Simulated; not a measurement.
Input and command of a calculation (plane waves; scalar-relativistic PAW potentials unless the input names others):

```yaml
crystal:
  lattice:
    - [3.1543602768, 0.0, 0.0]
    - [0.0, 3.1543602768, 0.0]
    - [0.0, 0.0, 26.3087205537]
  atoms:
    - { symbol: W, position: [0.5, 0.5, 0.3230867872] }
    - { symbol: W, position: [0.0, 0.0, 0.3830357359] }
    - { symbol: W, position: [0.4999604219, 0.5000043397, 0.4425934098] }
    - { symbol: W, position: [-0.0009168605, -7.7398e-06, 0.501080349] }
    - { symbol: W, position: [0.5034630936, 0.4998837834, 0.5637909512] }
    - { symbol: "N", position: [0.4839856689, -2.08779e-05, 0.6111043507] }
    - { symbol: H, position: [0.2791787076, 2.32976e-05, 0.6416303257] }
basis:
  ecutwfc: 420
kpoints:
  mp_grid: { grid: [9, 9, 1] }
hamiltonian:
  xc: pbesol
scf:
  occupations: { method: gaussian, width: 0.1 }
  max_iter: 2
output:
  forces: true
  eigenvalues: true
efield:
  axis: 3
  dipole_correction: true
  ramp_width: 0.04
```

```bash
dft run input.yaml --threads 2 --pin off --max-ram 5120MiB --backend cpu --events-out ev --progress --plain --runs-dir out
```

Abridged log:
```
Basis set: ecut = 420 eV, 5175 PW (Γ), exchange–correlation on 48×48×360 points (8 copies of the dense FFT grid, shifted against one another)
Bands: 46, of which v1, the nominal top of the filled ones, is band 38 counted from 1 (37 counted from 0)
Symmetry: 1 space group operations
k-points: 41 of 81 (time reversal used)
SCF iter   1: F=—  HF=-51673.585000 eV  |F-HF|=—  |Δ(HF+E_count)|=         —  Δρ=1.28e-2  dr2=1.36e1  ethr=1.77e-3  p=0.074 e·Å  D=5.09e-2 V/Å  ΔV_dip=-1.34 eV  dr2_dipole=5.50e0  V_vac-E_F(+/−)=3.28/4.61 eV  ⟨swp⟩=8.2  Hψ=21317  notcnv=0
efield: sawtooth ramp at fractional position 0.9624 (placed from the atoms, in the widest stretch of the axis that holds none; the zero of the levels goes with the place), width 0.0400; the density the first Hamiltonian is built on has a dipole p = 0.074 e·Å; the dipole correction subtracts the counter field D = 5.09e-2 V/Å, which shifts the + side's vacuum level by -1.34 eV against the − side's; the planar-averaged density in the ramp window peaks in size at 8.3e-6 e/Å³
SCF iter   2: F=—  HF=-51673.427856 eV  |F-HF|=—  |Δ(HF+E_count)|=   1.57e-1  Δρ=5.67e-3  dr2=4.87e-1  ethr=1.77e-3  p=0.045 e·Å  D=3.08e-2 V/Å  ΔV_dip=-0.81 eV  dr2_dipole=9.22e-2  V_vac-E_F(+/−)=3.63/4.44 eV  ⟨swp⟩=9.0  Hψ=15643  notcnv=0
```

Find the fault.

The fault is too few SCF iterations (scf.max_iter: not typed → 2, the first being the value of the sound run). Setting it back cures it. The log, from which this was withheld above, says: «Error: did not converge after 2 iterations: dr2 = 4.87e-1 (threshold 1.00e-7), under the density mixer `msr1`, which `scf.mixing.algorithm: auto` chose by the deck's other keys (type `scf.mixing.algorithm: msr1` to keep it); raise `scf.max_iter`, which need not help a stalled SCF, or adjust the mixing (`scf.mixing`) or, under a smearing, its width (`scf.occupations.width` …» The run stopped without converging. A reference run on usual settings, whose relaxation ended at this geometry, converged, and the end of its own relaxation has largest force 1.913 eV/Å (on an atom or along a direction that it held fixed), no gap on the mesh.

The run took 8.8 s on 2 threads of Intel(R) Xeon(R) 6975P-C (Granite Rapids), with other jobs on the host, peak memory 0.68 GiB.